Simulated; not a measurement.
# WO2: how the energy converges with the cutoff

WO2, P1, a = 4.873 Å, b = 4.916 Å, c = 2.769 Å, α, β, γ = 90.6°, 90.5°, 89.4°. The program: PBE, PAW, cutoff varied, Γ-centred 6×6×10 mesh on 6 atoms, Gaussian smearing 0.10 eV; no spin polarisation. Single points at one geometry with displaced atoms, the cutoff alone changed; ΔE is the energy at zero smearing over the run at 600 eV. The runs up to 350 eV lie under the cutoff recommended for these PAW datasets.

| cutoff (eV) | ΔE (meV/atom) |
| --- | --- |
| 200 | 5313.12 |
| 250 | 1341.57 |
| 300 | ? |
| 350 | 62.18 |
| 420 | 4.29 |

Question: Assume ΔE falls exponentially with the cutoff, fit y = ln ΔE against x, the cutoff in eV, to the other rows, and predict the missing value.

Answer: y = 8.578, 7.202, 4.130, 1.456. Means x = 305.0, y = 5.3415; Σ(Δx)² = 29300, ΣΔxΔy = -943.5; the slope is their ratio. y = 15.16 − 0.03220 x, a factor of ten per 72 eV. At 300 eV this gives ΔE = 244.69 meV/atom. The run gave 316.76, a ratio of 0.77. Between neighbouring rows the decay runs from a factor of ten per 60 eV to one per 84 eV, so one exponential is only a rough guide.

8 further runs of this set didn't finish or converge.

Timing: 6 of the runs behind this (PBE single point; inputs of 6 atoms) took 30 to 93 s of wall time each (median 43 s), on one thread of Intel Xeon at 2.5 GHz (Skylake/Cascade Lake). The hosts were shared with other jobs. The program was a development build.
